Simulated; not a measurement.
**Mn on a Pt site in PtSe2**

Method: DFT PBE, scalar-relativistic, plane waves, PAW. Settings: 420 eV cutoff, 2×2×2 k-mesh, shifted by half a step, Gaussian smearing of 0.01 eV, collinear spin.

Host crystal, relaxed:

```xyz
3
Lattice="3.7516 0.0000 0.0000 -1.8758 3.2489 0.0000 0.0000 0.0000 6.5013" Properties=species:S:1:pos:R:3 pbc="T T T"
Pt    0.0000    0.0000    0.0000
Se    1.8758    1.0830    5.1948
Se    0.0000    2.1660    1.3066
```

Supercell of 48 atoms, rows in host cell vectors: -3 -2 1; 1 -2 -1; 3 2 1. Atoms relax at the host's cell, keeping the symmetry that the supercell leaves at the site. The cell is small, so energies carry finite-size errors of tenths of an eV. The host's Kohn–Sham gap is 0.82 eV. Atoms are taken from and returned to the elements' standard states. Charged cells are corrected for image charges with the computed static dielectric tensor (mean 13.5) and aligned with the host's potential at far atoms (alignment terms reach 0.19 eV). No band-filling term is added, and the Fermi level counts from the host's valence band top.

Spin-orbit coupling is left out, which matters for the bands and energies of heavy elements.

Defect: Mn on a Pt site set at (0.000, 0.000, 0.000) of the host cell. Before relaxation its nearest neighbours are 6 Se at 2.53 Å.

```tsv
charge	E_f at the valence band top (eV)	over the neutral state (eV)	moment (μB)	largest move (Å)	atoms near the site
+1	0.18	0.16	3.00	0.04	6 Se at 2.50 Å
0	0.02	0.00	3.00	0.04	2 Se at 2.50 Å, 4 Se at 2.51 Å
-1	0.96	0.94	2.50	0.05	6 Se at 2.50 Å
```

Among the charges computed the stable one is 0 at the valence band top and stays so across the gap. In charge +1, -1 the extra carrier would gain by moving to a band edge of the host, so it isn't bound in the gap. In charge +1, -1 the cell has partly filled bands: a level of the defect may be part filled, the carrier may sit in the host's bands, or levels may cross between the k points, so transitions that involve it are doubtful. Fractional moments come from partly filled bands of the small cell.

Timing: 7 of the runs behind this took 4.2 s to 5.7 min of wall time each (median 96 s), on 1 to 10 threads of various AMD EPYC, Arm Neoverse and Intel Xeon processors (where recorded). Of these: PBE single point, 94 s on 4 threads; PBE relaxation (3 runs), 4.2 to 5.7 min each on 4 threads. Launch command of the longest: `dft run input.yaml --threads 4 --pin off --max-ram 10240MiB --backend cpu --events-out ev --progress --plain --runs-dir out`. The times give a sense of scale, and aren't a controlled comparison. Some machines were shared, so the times are rough. The program was a development build.
